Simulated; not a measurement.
Input and command of a plane-wave DFT calculation:

```yaml
crystal:
  lattice:
    - [5.4714993183, -1.7638428663, -0.0060224289]
    - [5.4714993183, 1.7638428663, -0.0060224289]
    - [-0.761270085, 0.0, 4.797427597]
  atoms:
    - { symbol: Co, position: [0.0, 0.0, 0.0] }
    - { symbol: Co, position: [0.0, 0.0, 0.5] }
    - { symbol: Co, position: [0.8027816938, 0.8027816938, 0.6729854751] }
    - { symbol: Co, position: [0.1972183062, 0.1972183062, 0.3270145249] }
    - { symbol: Ge, position: [0.8166319769, 0.8166319769, 0.1810615439] }
    - { symbol: Ge, position: [0.1833680231, 0.1833680231, 0.8189384561] }
    - { symbol: Ge, position: [0.5695692598, 0.5695692598, 0.2814340445] }
    - { symbol: Ge, position: [0.4304307402, 0.4304307402, 0.7185659555] }
basis:
  ecutwfc: 420
kpoints:
  mp_grid: { grid: [12, 12, 8] }
hamiltonian:
  xc: pbesol
scf:
  occupations: { method: gaussian, width: 0.15 }
output:
  forces: true
  stress: true
  eigenvalues: true
```

```bash
dft run input.yaml --threads 2 --pin off --max-ram 5120MiB --backend cpu --events-out ev --progress --plain --runs-dir out
```

Processor: Intel(R) Xeon(R) 6975P-C (Granite Rapids), 2 threads, on a host shared with other jobs.

Problem. Estimate time, memory and problem size.

Solution. About 37 s on 2 threads of Intel(R) Xeon(R) 6975P-C (Granite Rapids), on a shared host, peak memory 1.7 GiB. It solves 75 bands at 320 k points (the mesh reduced by the symmetry that the task leaves, which can be less than the crystal's) with about 1803 plane waves, in 9 SCF iterations.
